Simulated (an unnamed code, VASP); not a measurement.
**CdO (Monteponite): VASP beside the unnamed code**

```
CELL_PARAMETERS angstrom
0.00000 2.34950 2.34950
2.34950 0.00000 2.34950
2.34950 2.34950 0.00000
ATOMIC_POSITIONS crystal
Cd 0.00000 0.00000 0.00000
O 0.50000 0.50000 0.50000
```

Alike in both runs: task relaxation of cell and atoms; functional PBE; k mesh 10 × 10 × 10; occupations fermi-dirac, width 0.05 eV; no spin polarisation.

```csv
,VASP,unnamed code
version,VASP 6.6.1,unnamed code
potentials or method,"VASP PAW PBE potentials, release 64 (Cd, O_s)",unnamed-code PAW
plane-wave cutoff (eV),480,420
valence electrons in the cell,18,26
```

The unnamed code gave:

- relaxed volume (Å³/atom): 13.55
- relaxed cell length with the largest relative difference (Å): 3.371
- energy change over the relaxation (meV/atom): -10

**Question.** What did VASP give for the same quantities?

**Answer.** Relaxed volume (Å³/atom): 13.65; relaxed cell length with the largest relative difference (Å): 3.380; energy change over the relaxation (meV/atom): -15.

The two sets of potentials don't hold the same shells in valence.

Caveats: the plane-wave basis is chosen anew once the cell has moved, so the energies of steps on either side of that aren't comparable (unnamed code); the pressure holds a Pulay correction of +0.5 GPa for the finite cutoff (unnamed code). Zero-point motion and thermal expansion aren't in these numbers. PBE usually gives volumes a little too large and moduli too small.

Cost of the runs:

- unnamed code: 4.5 s of wall time on 2 threads of an Arm Neoverse V1, started by `dft run input.yaml --threads 2 --pin off --max-ram 5632MiB --backend cpu --events-out ev --progress --plain --runs-dir out`.

Each run was timed once on a shared host, so it is rough. The unnamed code's time covers its whole relaxation, of 7 steps. The unnamed code was a development build. These times show the scale of the cost.
